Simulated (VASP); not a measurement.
# Compounds in the zincblende structure: equation of state in the RPA

PBE, RPA total energies, VASP 6.6.1. k mesh of the exchange step: 8 × 8 × 8; Volumes (share of the given one): 0.92, 0.96, 1, 1.04, 1.08. Cutoff, mesh and other numerical settings are chosen for each system.

| System |
|---|
| BN |
| AlN |
| BP |
| BeS |
| BAs |
| AlAs |
| MgTe |

Order these by RPA volume at rest, the largest first.

## Answer

| System | RPA volume at rest (Å³/atom) | RPA bulk modulus (GPa) | PBE volume at rest (Å³/atom) | PBE bulk modulus (GPa) |
|---|---|---|---|---|
| MgTe | 33.79 | 38 | 34.44 | 34 |
| AlAs | 22.95 | 78 | 23.53 | 67 |
| BeS | 14.38 | 100 | 14.53 | 93 |
| BAs | 13.71 | 143 | 13.96 | 132 |
| BP | 11.68 | 169 | 11.77 | 162 |
| AlN | 10.61 | 193 | 10.64 | 194 |
| BN | 5.93 | 380 | 5.95 | 372 |

## Input for AlAs

INCAR.step1:
```
ISMEAR = 0 ; SIGMA = 0.05
EDIFF = 1E-8 ; PREC = Accurate
LASPH = T ; LREAL = F
LCHARG = F ; ENCUT = 300
GGA = PE ; LWAVE = T
ALGO = Normal ; KPAR = 4
```

INCAR.step2:
```
ISMEAR = 0 ; SIGMA = 0.05
EDIFF = 1E-8 ; PREC = Accurate
LASPH = T ; LREAL = F
LCHARG = F ; ENCUT = 300
GGA = PE ; ALGO = Eigenval
NELM = 1 ; LWAVE = F
PRECFOCK = Fast ; LHFCALC = T
AEXX = 1.0 ; ALDAC = 0.0
AGGAC = 0.0 ; HFRCUT = -1
KPAR = 4
```

INCAR.step3:
```
ISMEAR = 0 ; SIGMA = 0.05
EDIFF = 1E-8 ; PREC = Accurate
LASPH = T ; LREAL = F
LCHARG = F ; ENCUT = 300
GGA = PE ; ALGO = ACFDT
NOMEGA = 10 ; LWAVE = F
PRECFOCK = Fast ; ESF_SPLINES = T
```

KPOINTS.step1:
```
k-points
0
Gamma
  8 8 8
```

KPOINTS.step3:
```
k-points
0
Gamma
  5 5 5
```

POSCAR.step1:
```
AlAs
1.0
    0.0000000000      2.7528154137      2.7528154137
    2.7528154137      0.0000000000      2.7528154137
    2.7528154137      2.7528154137      0.0000000000
As Al
1 1
Direct
    0.7500000000      0.7500000000      0.7500000000
    0.0000000000      0.0000000000      0.0000000000
```

POSCAR.step4:
```
AlAs
1.0
    0.0000000000      2.7921466621      2.7921466621
    2.7921466621      0.0000000000      2.7921466621
    2.7921466621      2.7921466621      0.0000000000
As Al
1 1
Direct
    0.7500000000      0.7500000000      0.7500000000
    0.0000000000      0.0000000000      0.0000000000
```

POSCAR.step7:
```
AlAs
1.0
    0.0000000000      2.8304000000      2.8304000000
    2.8304000000      0.0000000000      2.8304000000
    2.8304000000      2.8304000000      0.0000000000
As Al
1 1
Direct
    0.7500000000      0.7500000000      0.7500000000
    0.0000000000      0.0000000000      0.0000000000
```

POSCAR.step10:
```
AlAs
1.0
    0.0000000000      2.8676463766      2.8676463766
    2.8676463766      0.0000000000      2.8676463766
    2.8676463766      2.8676463766      0.0000000000
As Al
1 1
Direct
    0.7500000000      0.7500000000      0.7500000000
    0.0000000000      0.0000000000      0.0000000000
```

POSCAR.step13:
```
AlAs
1.0
    0.0000000000      2.9039495517      2.9039495517
    2.9039495517      0.0000000000      2.9039495517
    2.9039495517      2.9039495517      0.0000000000
As Al
1 1
Direct
    0.7500000000      0.7500000000      0.7500000000
    0.0000000000      0.0000000000      0.0000000000
```

Commands (each step's output is kept before the next begins):
```
cat potpaw_PBE.64/As_GW/POTCAR potpaw_PBE.64/Al_GW/POTCAR > POTCAR
cp INCAR.step1 INCAR
cp KPOINTS.step1 KPOINTS
cp POSCAR.step1 POSCAR
mpirun -np 4 vasp_std > vasp.out
cp INCAR.step2 INCAR
mpirun -np 4 vasp_std > vasp.out
rm WAVECAR CHG
cp INCAR.step3 INCAR
cp KPOINTS.step3 KPOINTS
mpirun -np 4 vasp_std > vasp.out
rm WAVECAR CHG
cp INCAR.step1 INCAR
cp KPOINTS.step1 KPOINTS
cp POSCAR.step4 POSCAR
mpirun -np 4 vasp_std > vasp.out
cp INCAR.step2 INCAR
mpirun -np 4 vasp_std > vasp.out
rm WAVECAR CHG
cp INCAR.step3 INCAR
cp KPOINTS.step3 KPOINTS
mpirun -np 4 vasp_std > vasp.out
rm WAVECAR CHG
cp INCAR.step1 INCAR
cp KPOINTS.step1 KPOINTS
cp POSCAR.step7 POSCAR
mpirun -np 4 vasp_std > vasp.out
cp INCAR.step2 INCAR
mpirun -np 4 vasp_std > vasp.out
rm WAVECAR CHG
cp INCAR.step3 INCAR
cp KPOINTS.step3 KPOINTS
mpirun -np 4 vasp_std > vasp.out
rm WAVECAR CHG
cp INCAR.step1 INCAR
cp KPOINTS.step1 KPOINTS
cp POSCAR.step10 POSCAR
mpirun -np 4 vasp_std > vasp.out
cp INCAR.step2 INCAR
mpirun -np 4 vasp_std > vasp.out
rm WAVECAR CHG
cp INCAR.step3 INCAR
cp KPOINTS.step3 KPOINTS
mpirun -np 4 vasp_std > vasp.out
rm WAVECAR CHG
cp INCAR.step1 INCAR
cp KPOINTS.step1 KPOINTS
cp POSCAR.step13 POSCAR
mpirun -np 4 vasp_std > vasp.out
cp INCAR.step2 INCAR
mpirun -np 4 vasp_std > vasp.out
rm WAVECAR CHG
cp INCAR.step3 INCAR
cp KPOINTS.step3 KPOINTS
mpirun -np 4 vasp_std > vasp.out
```

Cost: 7 timed runs behind this (inputs of 2 atoms) took 5.7 to 50 min of wall time each (median 23 min), on 4 to 8 MPI ranks of various AMD EPYC and Intel Xeon processors. The hosts were shared with other jobs, which can slow a run.
